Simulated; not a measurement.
# BaMn$_{2}$Bi$_{2}$: computed properties

Level of theory: DFT PBEsol, scalar-relativistic, plane waves, PAW.

Settings: cutoff 420 eV, Γ-centred mesh 12×12×12 on the computed 5-atom cell, Gaussian smearing of 0.10 eV; collinear spin from starting moments 0 -4.09 4.09 0 0 μB.

The structure is relaxed at this level of theory with its symmetry kept. Whether it is the stable form of this composition wasn't checked.

The structure is tetragonal, space group I4/mmm (No. 139). The conventional cell has a = 4.382 Å, b = 4.382 Å, c = 14.207 Å, α = 90.00°, β = 90.00°, γ = 90.00°. Around Ba (site symmetry 4/mmm) lie 8 Bi at 3.63 Å and 8 Mn at 4.17 Å. Mn (site symmetry -4m2) has 4 Bi at 2.75 Å and 4 Mn at 3.10 Å as nearest neighbours. Bi (site symmetry 4mm) is surrounded by 4 Mn at 2.75 Å.

* Volume per atom: 27.28 Å³
* Formation energy from the elements' standard states (uncorrected): -0.119 eV/atom
* Kohn–Sham band gap: 0.03 eV
* Löwdin character of the top 1 eV of the valence band: Mn 3d 47 %, Bi 6p 43 %, unprojected 7 %
* Löwdin character of the lowest 1 eV of the conduction band: Mn 3d 70 %, unprojected 20 % (semilocal functionals without a Hubbard U place empty 3d levels too low)
* Bader charges (e): Ba (1 in the cell) 1.21, Mn (2 in the cell) 0.40, Bi (2 in the cell) -1.00
* Total moment: 0.00 μB per cell
* Site moments (μB; atoms counted from 1 over the whole cell): Mn (atom 2) -3.72, Mn (atom 3) 3.72

Spin-orbit coupling is left out, which matters for the bands of heavy elements.

Only this magnetic start was tried.

Cost: 1 run of about 12 core-minutes, on Intel Xeon Platinum 8259CL (Skylake/Cascade Lake) (shared hosts).